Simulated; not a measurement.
**TaRu: two-dimensional strain map**

These are results of an electronic-structure code, DFT PBEsol, scalar-relativistic, plane waves, PAW, not measurements. The runs took a 420 eV cutoff, a Γ-centred 20×20×20 mesh and Gaussian smearing (0.15 eV). Spin–orbit coupling is left out, which can shift energies with elements as heavy as these. No spin polarisation. Energies are free energies at this smearing, counted from the undisturbed cell; pressure is positive in compression.

The undisturbed cell (relaxed at this level; with this scan's settings it stands at 0.1 GPa; it needn't be the usual structure):

```
Ta Ru
1.0
     3.13981    0.00000    0.00000
     0.00000    3.13981    0.00000
     0.00000    0.00000    3.13981
Ta Ru
1 1
Direct
  0.50000 0.50000 0.50000
  0.00000 0.00000 0.00000
```

The cell is strained by p along both x and y and by q along z, fractional coordinates fixed. Points are written (p, q).

Energy above the undisturbed cell in meV/atom (a dash: not computed):

```csv
p \ q,-0.030,-0.015,0.000,0.015,0.030
-0.030,117.8,78.9,44.7,16.2,-5.8
-0.015,49.4,28.2,10.7,-3.1,-12.4
0.000,8.3,1.7,0.0,1.1,5.0
0.015,-6.6,-1.6,9.8,25.0,42.2
0.030,2.8,17.5,39.2,66.0,95.7
```

Pressure in GPa:

| p \ q | -0.030 | -0.015 | 0.000 | 0.015 | 0.030 |
| --- | --- | --- | --- | --- | --- |
| -0.030 | 30.1 | 24.3 | 18.9 | 13.8 | 9.2 |
| -0.015 | 18.8 | 13.6 | 8.8 | 4.3 | 0.2 |
| 0.000 | 8.9 | 4.3 | 0.1 | -3.9 | -7.5 |
| 0.015 | 0.3 | -3.8 | -7.5 | -10.9 | -14.1 |
| 0.030 | -7.2 | -10.8 | -14.1 | -17.1 | -19.8 |

Cost: 25 of the runs behind this (PBEsol single point; inputs of 2 atoms) took 2.8 to 12 s of wall time each (median 8.8 s), on 1 to 2 threads of AMD EPYC 7R43 (Zen 3) or Intel Xeon Platinum 8488C (Sapphire Rapids). Launch command of the longest: `dft run input.yaml --threads 2 --pin off --max-ram 5120MiB --backend cpu --events-out ev --progress --plain --runs-dir out`. The hosts were shared, so the times are rough. The program was a development build.
